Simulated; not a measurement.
Input and command of a calculation (plane waves; scalar-relativistic PAW potentials unless the input names others):

```yaml
crystal:
  lattice:
    - [-4.2853274191, 0.0, 0.0]
    - [0.0, -4.2853274191, 0.0]
    - [0.0, 0.0, 11.24069213]
  atoms:
    - { symbol: Xx, position: [0.5, 0.0, 0.3639505026] }
    - { symbol: Sn, position: [0.0, 0.5, 0.6138088741] }
    - { symbol: Se, position: [0.5, 0.0, 0.6023383877] }
    - { symbol: Se, position: [0.0, 0.5, 0.3754209889] }
basis:
  ecutwfc: 420
kpoints:
  mp_grid: { grid: [6, 6, 3] }
hamiltonian:
  xc: lda
scf:
  occupations: { method: gaussian, width: 0.05 }
  max_iter: 75
output:
  forces: true
  eigenvalues: true
  stress: true
```

```bash
dft run input.yaml --threads 2 --pin off --max-ram 5120MiB --backend cpu --events-out ev --progress --plain --runs-dir out
```

Question: What will the program do with this input?

Answer: The program refuses it, because of an unknown element (crystal.atoms[0].symbol: "Sn" → "Xx"). With the sound run's settings it is accepted.

Abridged log:
```
Error: YAML parse error: error: line 7 column 17: `Xx` is not an element symbol (H … Og, case-exact)
 --> <input>:7:17
  |
5 |     - [0.0, 0.0, 11.24069213]
6 |   atoms:
7 |     - { symbol: Xx, position: [0.5, 0.0, 0.3639505026] }
  |                 ^ `Xx` is not an element symbol (H … Og, case-exact)
8 |     - { symbol: Sn, position: [0.0, 0.5, 0.6138088741] }
9 |     - { symbol: Se, position: [0.5, 0.0, 0.6023383877] }
  |
```